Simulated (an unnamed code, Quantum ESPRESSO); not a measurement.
The equilibrium volume of 6 crystals: PBEsol beside LDA

Computed equilibrium volume (Å³/atom) at each level. Volumes are each level's own minimum, from an equation of state or a relaxation of the cell. Among the elements in a form other than the usual one at room conditions: Pb, Bi. Not every cell is the stable form of its formula. Spin polarisation and spin-orbit coupling are off unless named.

- PBEsol: unnamed code (all-electron LAPW, scalar-relativistic) for WC, Pb, HfN, Bi, HfPbO3; Quantum ESPRESSO (PseudoDojo 0.4.1 SR PBEsol standard) for WMo; cutoff 1088 eV for plane waves; k meshes of 320 to 1000 points
- LDA: unnamed code (all-electron LAPW, scalar-relativistic) for WC, Pb, HfN, Bi, HfPbO3; Quantum ESPRESSO (PseudoDojo 0.4.1 SR LDA standard) for WMo; cutoff 1088 eV for plane waves; k meshes of 320 to 1000 points

| crystal | PBEsol | LDA |
| --- | --- | --- |
| WC (Fm-3m) | 10.252 | 10.090 |
| Pb (Fd-3m) | 41.264 | 39.796 |
| HfN (F-43m) | 14.409 | 14.079 |
| Bi (Im-3m) | 30.045 | 29.357 |
| WMo (Cmmm, 2 atoms) | 15.544 | 15.238 |
| HfPbO3 (Pm-3m) | 13.979 | 13.627 |

Task: How do the values move from PBEsol?

Result: LDA lies below PBEsol in 6 of 6 crystals, with a median shift of -2.3 % (-3.6 % for Pb to -1.6 % for WC). The figures use the values as printed. Spin-orbit coupling, where left out, moves volumes and moduli of the heaviest elements a little. Meshes of this size aren't converged for the metals. LDA stands for any of its common fits to the electron gas. Columns can differ in potentials, task and smearing within a row, which adds scatter of its own. Where several set-ups ran one level, the entry is one near their median; a run lay far from it for Bi, HfN.

LDA gives the smaller cell in every row, as expected from its usual overbinding. PBEsol's gradient-dependent exchange favours the more inhomogeneous density of a stretched lattice, so its energy minimum lies at a larger volume. How far the minimum moves depends on the difference in pressure between the functionals and on the stiffness of the crystal. This probably explains the two extremes: WC, held by strong W d–C p covalency, contracts least, whereas Pb in an open tetrahedral network, with a 6s pair that contributes little to bonding, has a soft energy curve and contracts most. WMo, with its well-filled bonding d states, also fits this picture.

Stiffness alone doesn't order the whole set, however. Bi in a dense metallic form should be much softer than HfN, yet the two contract by nearly the same fraction, and HfPbO3 contracts slightly more than either, though the Bi and HfN entries are too uncertain to press the point. The uniform sign of the shift doesn't show which functional is closer to the true volumes.

Wall-clock times: LDA cell relaxation in the unnamed code, 19 s on one thread; PBEsol equation of state in the unnamed code (5 runs), 28 s to 6 min each on 1 to 4 threads; LDA equation of state in the unnamed code (4 runs, 2 to 5 atoms), 2.3 to 4.9 min each on 1 to 4 threads. They ran on various AMD EPYC, Arm Neoverse and Intel Xeon processors. The hosts were shared, and the unnamed code was a development build. The version of Quantum ESPRESSO was 7.5.
